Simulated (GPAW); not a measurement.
# TePd (P6_3/mmc) in GPAW: reference runs

Reference runs on TePd: the cell as given and a disturbed copy.

Program: GPAW 26.7.0. These are calculated values, not measurements. Logs are shortened: lines on timing, memory, paths and dates and some standing lists are left out, and cuts for length are marked. The log counts tension as positive stress, the text compression.

**1. The crystal as given**

It takes space group P6_3/mmc (No. 194, hexagonal). Conventional cell: a = 4.152 Å, b = 4.152 Å, c = 5.672 Å, α = 90.00°, β = 90.00°, γ = 120.00°. Around Te (site symmetry -6m2) lie 6 Pd at 2.79 Å. Pd (site symmetry -3m) is surrounded by 6 Te at 2.79 Å and 2 Pd at 2.84 Å.

**2. Single point, PBEsol**

File run.py:

```python
from ase import Atoms
from ase.dft.bandgap import bandgap
from ase.io import write
from ase.units import Bohr, GPa
from gpaw import GPAW, PW, setup_paths
from gpaw.elf import elf_from_dft_calculation

setup_paths.insert(0, '.')

atoms = Atoms(['Te', 'Te', 'Pd', 'Pd'],
              cell=[[4.1521, 0.0, 0.0],
                    [-2.07605, 3.5958240791, 0.0],
                    [0.0, 0.0, 5.6719]],
              scaled_positions=[[0.6666666667, 0.3333333333, 0.75],
                                [0.3333333333, 0.6666666667, 0.25],
                                [0.0, 0.0, 0.5],
                                [0.0, 0.0, 0.0]],
              pbc=True)

calc = GPAW(mode=PW(600),
            xc='PBEsol',
            kpts={'size': (7, 7, 5), 'gamma': True},
            occupations={'name': 'fermi-dirac', 'width': 0.05},
            nbands=39,
            convergence={'density': 1e-05, 'energy': 1e-05},
            maxiter=150,
            txt='gpaw.txt')
atoms.calc = calc
energy = atoms.get_potential_energy()
forces = atoms.get_forces()
stress = atoms.get_stress()
calc.write('gs.gpw')
write('result.traj', atoms)
print(f'Energy: {energy:.6f} eV')
print('Forces (eV/A):')
print(forces.round(4))
print('Stress (GPa):', (stress / GPa).round(3))
print('Fermi level:', round(calc.get_fermi_level(), 4), 'eV')
print(f'Gap: {bandgap(calc)[0]:.4f} eV, direct: {bandgap(calc, direct=True)[0]:.4f} eV')

# fields on the real-space grid
write('density.cube', atoms, data=calc.get_pseudo_density() * Bohr**3)
write('potential.cube', atoms, data=calc.get_electrostatic_potential())
write('elf.cube', atoms, data=elf_from_dft_calculation(calc).data)
```

Potentials or basis: PAW data sets generated in the run's folder for this functional, pw.

Started as:

```
$ gpaw-setup -f PBEsol Pd Te
$ OMP_NUM_THREADS=1 python run.py
```

gpaw.txt:

```text
__  _  _
 | _ |_)|_||  |
 |__||  | ||/\| - 26.7.0

Input parameters:
  mode=PW(ecut=600.0),
  convergence={'density': 1e-05, 'energy': 1e-05},
  kpts=MonkhorstPack(size=(7, 7, 5), gamma=True),
  maxiter=150,
  nbands=39,
  occupations=Occupations(name='fermi-dirac', width=0.05),
  xc=XC(name='PBEsol')

Diagonalizing LCAO Hamiltonian
Converting LCAO to pw mode

             Te

       PdTe

       Pd

Atoms  # Å, Bohr magnetons
|   | symbol |         x |        y |        z |    initial magnetic moments |
|---|--------|-----------|----------|----------|-----------------------------|
| 0 |     Te |  2.076050 | 1.198608 | 4.253925 | ( 0.0000,  0.0000,  0.0000) |
| 1 |     Te | -0.000000 | 2.397216 | 1.417975 | ( 0.0000,  0.0000,  0.0000) |
| 2 |     Pd |  0.000000 | 0.000000 | 2.835950 | ( 0.0000,  0.0000,  0.0000) |
| 3 |     Pd |  0.000000 | 0.000000 | 0.000000 | ( 0.0000,  0.0000,  0.0000) |

Unit cell  # Å
| periodic |         x |        y |        z |  lengths |     angles |
|----------|-----------|----------|----------|----------|------------|
|      yes |  4.152100 | 0.000000 | 0.000000 | 4.152100 |  90.000000 |
|      yes | -2.076050 | 3.595824 | 0.000000 | 4.152100 |  90.000000 |
|      yes |  0.000000 | 0.000000 | 5.671900 | 5.671900 | 120.000000 |

Number of symmetries: 12
Symmetry operations  # r_c * U_cc + t_c -> r_c
|    | kind |            matrix            |
|----|------|------------------------------|
|  0 |  σ   |  1, 1, 0,  0,-1, 0,  0, 0, 1 |
|  1 |  S6  |  1, 1, 0, -1, 0, 0,  0, 0,-1 |
|  2 |  E   |  1, 0, 0,  0, 1, 0,  0, 0, 1 |
|  3 |  C2  |  1, 0, 0, -1,-1, 0,  0, 0,-1 |
|  4 |  C2  |  0, 1, 0,  1, 0, 0,  0, 0,-1 |
|  5 |  C3  |  0, 1, 0, -1,-1, 0,  0, 0, 1 |
|  6 |  S6  |  0,-1, 0,  1, 1, 0,  0, 0,-1 |
|  7 |  σ   |  0,-1, 0, -1, 0, 0,  0, 0, 1 |
|  8 |  σ   | -1, 0, 0,  1, 1, 0,  0, 0, 1 |
|  9 |  i   | -1, 0, 0,  0,-1, 0,  0, 0,-1 |
| 10 |  C3  | -1,-1, 0,  1, 0, 0,  0, 0, 1 |
| 11 |  C2  | -1,-1, 0,  0, 1, 0,  0, 0,-1 |

BZ-sampling:
  Number of BZ points: 245
  Number of IBZ points: 32

  Monkhorst-Pack size: [7, 7, 5]
  Monkhorst-Pack shift: [0, 0, 0]

K-points  # in reciprocal-cell coordinates
|     |                                coordinates |     weight |
|-----|--------------------------------------------|------------|
|   0 | (  0.00000000,   0.00000000,   0.00000000) | 0.00408163 |
|   1 | (  0.00000000,   0.00000000,   0.20000000) | 0.00816327 |
|   2 | (  0.00000000,   0.00000000,   0.40000000) | 0.00816327 |
|   3 | (  0.14285714,   0.00000000,  -0.40000000) | 0.02448980 |
|   4 | (  0.14285714,   0.00000000,  -0.20000000) | 0.02448980 |
|   5 | (  0.14285714,   0.00000000,   0.00000000) | 0.02448980 |
|   6 | (  0.14285714,   0.00000000,   0.20000000) | 0.02448980 |
|   7 | (  0.14285714,   0.00000000,   0.40000000) | 0.02448980 |
|   8 | (  0.28571429,  -0.14285714,   0.00000000) | 0.02448980 |
|   9 | (  0.28571429,  -0.14285714,   0.20000000) | 0.04897959 |
| ... |                                            |            |
|  31 | (  0.42857143,   0.42857143,   0.40000000) | 0.04897959 |

Plane wave coefficients: 2846
Cutoff: 600.0 eV

Spin-components: 1 (collinear spins)
Bands:           39
Projectors:      22
Spin-degeneracy: 2
Datatype:        complex128

Parallelization:
  kpt:    1
  domain: 1
  band:   1

Density:
  Valence electrons: 44.0
  Components: 1
  Grid points: [24 24 35]
  Charge: 0.0  # |e|

Potential:
  Grid points: [24 24 35]

species:
  Te:
    name:    Tellurium
    Z:       52.0
    valence: 6
    core:    46
    charge:  0.0  # [|e|]
    compensation charges:
      type: gauss
      rc: 0.36  # [Å]
      lmax: 2
    cutoffs:
      filter: 2.09  # [Å]
      core: 3.17  # [Å]
    projectors
    | kind |    occ | energy [eV] | rcut [Å] |
    |------|--------|-------------|----------|
    |   5s |  2.000 |     -15.132 |    1.180 |
    |   5p |  4.000 |      -5.970 |    1.196 |
    |    s |        |      12.080 |    1.180 |
    |    p |        |      21.241 |    1.196 |
    |    d |        |       0.000 |    1.238 |

    Using partial waves for Te as LCAO basis

  Pd:
    name:    Palladium
    Z:       46.0
    valence: 16
    core:    30
    charge:  0.0  # [|e|]
    compensation charges:
      type: gauss
      rc: 0.38  # [Å]
      lmax: 2
    cutoffs:
      filter: 2.38  # [Å]
      core: 2.28  # [Å]
    projectors
    | kind |    occ | energy [eV] | rcut [Å] |
    |------|--------|-------------|----------|
    |   5s |  0.000 |      -3.290 |    1.228 |
    |   4p |  6.000 |     -51.151 |    1.360 |
    |   5p |  0.000 |      -0.235 |    1.360 |
    |   4d | 10.000 |      -4.049 |    1.228 |
    |    s |        |      23.922 |    1.228 |
    |    d |        |      23.162 |    1.228 |

    Using partial waves for Pd as LCAO basis

Reference energy: -643745.017528  # eV

eigensolver:
  PPCG
  Converge bands: occupied
  niter=2

density mixing:
  MSR1-Mixer
  Pratt-step length: 0.05
  Maximum mixing coefficient: 0.75
  Old densities: 10
  SVD Regularization: 0.005
  Good broyden scale: 1.0
  Trust region scale: 1.0
  Backstep threshold: 4.0
  History deletion threshold: 6.0
  Fourier metric: weight=20.0, sigma=0.015

occupation numbers:
  Fermi-Dirac:
    width: 0.0500  # eV

poisson solver:
  ecut: 4800.0  # eV

xc functional:
  name: PBEsol with 2 nearest neighbor stencil

convergence criteria:
- Maximum integral of absolute [dens]ity change: 1e-05 electrons / valence electron
- Maximum [total energy] change in last 3 cyles: 1e-05 eV / valence electron
- Maximum integral of absolute [eigenst]ate change: 4e-08 eV^2 / valence electron
maximum number of iterations: 150

SCF iterations
|iter     | |      energy | eigst |  dens |
|---------|-|-------------|-------|-------|
|iter:   1| |  -21.192107 | +0.70 |       |
|iter:   2| |  -20.129180 | -1.08 | -0.96 |
|iter:   3| |  -18.299522 | -0.62 | -1.03 |
|iter:   4| |  -17.939581 | -1.78 | -1.54 |
|iter:   5| |  -17.947693 | -2.88 | -1.95 |
|iter:   6| |  -17.919930 | -3.09 | -2.05 |
|iter:   7| |  -17.919285 | -4.40 | -2.77 |
|iter:   8| |  -17.919219 | -5.24 | -3.18 |
|iter:   9| |  -17.919220c| -6.48 | -3.88 |
|iter:  10| |  -17.919221c| -7.27 | -4.35 |
|iter:  11| |  -17.919222c| -7.67c| -5.18c|

Converged in 11 steps
Energy contributions relative to reference atoms: (reference = -643745.017528)

Energy contributions:
  Kinetic:           3.992420
  Coulomb:         -11.441945
  Zero:             -0.222150
  External:          0.000000
  Xc:              -10.238807
  Entropy:          -0.017479
  Spinorbit:         0.000000
  ----------------------------
  Free energy:     -17.927961
  Extrapolated:    -17.919222

dipole moment: (-12.291368, -21.289274, -16.790479)  # |e|*Ang

Fermi level: 8.818
Eigenvalues  # (at kpt = [0.000, 0.000, 0.000])
| band index |      eig [eV] | occ [0-2] |
|------------|---------------|-----------|
|          0 |       -41.664 |     2.000 |
|        ... |               |           |
|         13 |         5.101 |     2.000 |
|         14 |         5.559 |     2.000 |
|         15 |         5.559 |     2.000 |
|         16 |         6.613 |     2.000 |
|         17 |         6.613 |     2.000 |
|         18 |         7.673 |     2.000 |
|         19 |         7.673 |     2.000 |
|         20 |         8.514 |     1.995 |
|         21 |         9.261 |     0.000 |
|         22 |        10.566 |     0.000 |
|         23 |        10.566 |     0.000 |
|         24 |        11.070 |     0.000 |
|         25 |        12.079 |     0.000 |
|         26 |        13.981 |     0.000 |
|         27 |        13.981 |     0.000 |
|         28 |        16.952 |     0.000 |
|        ... |               |           |
|         38 |        20.709 |     0.000 |

No gap
No difference between direct/indirect transitions

Forces  # eV/Ang
|        x |        y |        z |
|----------|----------|----------|
| -0.00000 |  0.00000 |  0.00016 |  # Te   0
| -0.00000 | -0.00000 | -0.00016 |  # Te   1
| -0.00000 |  0.00000 |  0.00000 |  # Pd   2
| -0.00000 | -0.00000 |  0.00000 |  # Pd   3

Stress tensor  # eV/Ang^3
|        x |         y |         z |
|----------|-----------|-----------|
| 0.005398 |  0.000000 |  0.000000 |
| 0.000000 |  0.005398 | -0.000000 |
| 0.000000 | -0.000000 |  0.009803 |

# Writing to gs.gpw (mode='')
```

It took 90 s on 1 thread of Arm Neoverse V1, shared host; peak memory 0.23 GiB.

What came out:

| Item | Value |
| --- | --- |
| Free energy | -17.9280 eV |
| Pressure | -1.1 GPa |
| Band gap on the k mesh | none (metal or under the smearing width) |

Levels at points of the mesh, in eV from the Fermi level:
```tsv
k point	band 19	band 20	band 21	band 22	band 23	band 24	band 25	band 26
(0.00, 0.00, 0.00)	-1.14	-1.14	-0.30	0.44	1.75	1.75	2.25	3.26
```

Spin-orbit coupling is left out, which matters for the levels of Te.

**3. Single point, PBEsol (atoms moved at random, drawn with an rms of 0.05 Å)**

File run.py:

```python
from ase import Atoms
from ase.dft.bandgap import bandgap
from ase.io import write
from ase.units import GPa
from gpaw import GPAW, PW, setup_paths

setup_paths.insert(0, '.')

atoms = Atoms(['Te', 'Te', 'Pd', 'Pd'],
              cell=[[4.1521, 0.0, 0.0],
                    [-2.07605, 3.5958240791, 0.0],
                    [0.0, 0.0, 5.6719]],
              scaled_positions=[[0.669435, 0.337275, 0.748934],
                                [0.335467, 0.667464, 0.243508],
                                [0.015285, 0.011723, 0.508757],
                                [-0.013587, 0.004649, 0.000515]],
              pbc=True)

calc = GPAW(mode=PW(600),
            xc='PBEsol',
            kpts={'size': (7, 7, 5), 'gamma': True},
            occupations={'name': 'fermi-dirac', 'width': 0.05},
            nbands=39,
            convergence={'density': 1e-05, 'energy': 1e-05},
            maxiter=150,
            txt='gpaw.txt')
atoms.calc = calc
energy = atoms.get_potential_energy()
forces = atoms.get_forces()
stress = atoms.get_stress()
calc.write('gs.gpw')
write('result.traj', atoms)
print(f'Energy: {energy:.6f} eV')
print('Forces (eV/A):')
print(forces.round(4))
print('Stress (GPa):', (stress / GPa).round(3))
print('Fermi level:', round(calc.get_fermi_level(), 4), 'eV')
print(f'Gap: {bandgap(calc)[0]:.4f} eV, direct: {bandgap(calc, direct=True)[0]:.4f} eV')
```

Potentials or basis: PAW data sets generated in the run's folder for this functional, pw.

Started as:

```
$ gpaw-setup -f PBEsol Pd Te
$ OMP_NUM_THREADS=1 python run.py
```

gpaw.txt:

```text
__  _  _
 | _ |_)|_||  |
 |__||  | ||/\| - 26.7.0

Input parameters:
  mode=PW(ecut=600.0),
  convergence={'density': 1e-05, 'energy': 1e-05},
  kpts=MonkhorstPack(size=(7, 7, 5), gamma=True),
  maxiter=150,
  nbands=39,
  occupations=Occupations(name='fermi-dirac', width=0.05),
  xc=XC(name='PBEsol')

Diagonalizing LCAO Hamiltonian
Converting LCAO to pw mode

             Te

       PdTe

       Pd

Atoms  # Å, Bohr magnetons
|   | symbol |         x |        y |        z |    initial magnetic moments |
|---|--------|-----------|----------|----------|-----------------------------|
| 0 |     Te |  2.079361 | 1.212782 | 4.247879 | ( 0.0000,  0.0000,  0.0000) |
| 1 |     Te |  0.007204 | 2.400083 | 1.381153 | ( 0.0000,  0.0000,  0.0000) |
| 2 |     Pd |  0.039127 | 0.042154 | 2.885619 | ( 0.0000,  0.0000,  0.0000) |
| 3 |     Pd | -0.066066 | 0.016717 | 0.002921 | ( 0.0000,  0.0000,  0.0000) |

Unit cell  # Å
| periodic |         x |        y |        z |  lengths |     angles |
[... 161 lines left out ...]
Energy contributions:
  Kinetic:           4.537219
  Coulomb:         -11.900626
  Zero:             -0.224313
  External:          0.000000
  Xc:              -10.298506
  Entropy:          -0.017536
  Spinorbit:         0.000000
  ----------------------------
  Free energy:     -17.903761
  Extrapolated:    -17.894993

dipole moment: (12.035534, -20.568937, -16.889038)  # |e|*Ang

Fermi level: 8.819
Eigenvalues  # (at kpt = [0.000, 0.000, 0.000])
| band index |      eig [eV] | occ [0-2] |
|------------|---------------|-----------|
|          0 |       -41.678 |     2.000 |
|        ... |               |           |
|         13 |         5.095 |     2.000 |
|         14 |         5.541 |     2.000 |
|         15 |         5.543 |     2.000 |
|         16 |         6.546 |     2.000 |
|         17 |         6.582 |     2.000 |
|         18 |         7.710 |     2.000 |
[... 8 lines left out ...]
|         27 |        14.016 |     0.000 |
|         28 |        16.937 |     0.000 |
|        ... |               |           |
|         38 |        20.712 |     0.000 |

No gap
No difference between direct/indirect transitions

Forces  # eV/Ang
|        x |        y |        z |
|----------|----------|----------|
| -0.03382 |  0.07420 |  0.02951 |  # Te   0
| -0.12168 |  0.07332 |  0.23560 |  # Te   1
| -0.04925 | -0.09809 | -0.40560 |  # Pd   2
|  0.20473 | -0.04944 |  0.14041 |  # Pd   3

Stress tensor  # eV/Ang^3
|         x |         y |         z |
|-----------|-----------|-----------|
|  0.003246 | -0.001117 | -0.000050 |
| -0.001117 |  0.004291 |  0.000057 |
| -0.000050 |  0.000057 |  0.008788 |

# Writing to gs.gpw (mode='')
```

Run time: 5.7 min. Hardware: 1 thread of Arm Neoverse V1, shared host; peak memory 0.45 GiB.

What came out:

```
Free energy            : -17.9038 eV
Pressure               : -0.9 GPa
Largest force          : 0.420 eV/Å
Band gap on the k mesh : none (metal or under the smearing width)
```

Forces on the atoms (eV/Å):
```
Te  -0.034  0.074  0.030
Te  -0.122  0.073  0.236
Pd  -0.049 -0.098 -0.406
Pd   0.205 -0.049  0.140
```

Stress tensor (GPa, compression positive):
```
-0.52  0.18  0.01
 0.18 -0.69 -0.01
 0.01 -0.01 -1.41
```

Levels at points of the mesh, in eV from the Fermi level:
```tsv
k point	band 19	band 20	band 21	band 22	band 23	band 24	band 25	band 26
(0.00, 0.00, 0.00)	-1.11	-1.09	-0.31	0.44	1.72	1.76	2.28	3.25
```

Spin-orbit coupling is left out, which matters for the levels of Te.
